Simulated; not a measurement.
Here is a calculation.

File input.yaml:

```yaml
crystal:
  lattice:
    - [3.8517263772, 0.0, 0.0]
    - [-1.9258631886, 3.3356928911, 0.0]
    - [0.0, 0.0, 7.125747]
  atoms:
    - { symbol: Sr, position: [0.0, 0.0, 0.0] }
    - { symbol: Mn, position: [0.3333333333, 0.6666666667, 0.612226], spin: 5.5 }
    - { symbol: Mn, position: [0.6666666667, 0.3333333333, 0.387774], spin: 5.5 }
    - { symbol: P, position: [0.3333333333, 0.6666666667, 0.294059] }
    - { symbol: P, position: [0.6666666667, 0.3333333333, 0.705941] }
hamiltonian:
  xc: pbe
  pseudopotentials: { kind: paw }
magnetization:
  spin_polarized: true
kpoints:
  mp_grid: { grid: [8, 8, 4] }
scf:
  occupations: { method: fermi_dirac, width: 0.05 }
output:
  forces: true
  stress: true
  eigenvalues: true
```

Potentials or basis: built-in PAW.

The run is started by

```sh
$ dft run input.yaml --threads 2 --pin off --max-ram 5120MiB --backend cpu --events-out ev --progress --plain --runs-dir out
```

Q: What does it give for the band gap on the k mesh?

A: None (metal or under the smearing width).

Q: Predict the largest force.

A: 0.066 eV/Å.

Q: Estimate the site moments.

A: Sr +0.00; Mn +2.00; P -0.09 μB.

Q: Estimate the pressure.

A: -0.3 GPa.

Forces in eV/Å, atoms in the order of the input:
```
Sr   0.000  0.000  0.000
Mn   0.000  0.000 -0.066
Mn   0.000  0.000  0.066
P    0.000  0.000 -0.001
P    0.000  0.000  0.001
```

Caveat: only a ferromagnetic start was run, and an antiferromagnetic order may lie lower in energy.

**Measured values to compare with.**

From “First-order transitions at the Neel temperatures of trigonal SrMn2P2 and CaMn2P2 single crystals containing corrugated-honeycomb Mn sublattices”, 2021, arxiv:2105.02394, for a bulk crystal of SrMn2P2: band gap 0.124 ± 0.003 eV (from transport).

Measured gap of SrMn2P2: 0.124 eV (from transport; “First-order transitions at the Neel temperatures of trigonal SrMn2P2 and CaMn2P2 single crystals containing corrugated-honeycomb Mn sublattices”, 2021, arxiv:2105.02394). This calculation gives 0.00 eV (-0.12 eV). Spin-orbit coupling on Sr is left out. The value is that of PBE on a finite k mesh, which can miss the band edges, without temperature or zero-point motion. Semilocal functionals fall short of measured gaps as a rule. The run's magnetic order (collinear spin, ferromagnetic start) needn't be the measured crystal's. The cell is a database's relaxed one, not the measured one, which moves gaps too.

The PBE single point behind this (5 atoms in its input) took 9.8 s of wall time on 2 threads of Arm Neoverse V2, with a peak memory of 0.5 GiB. The host was shared, and the program was a development build.
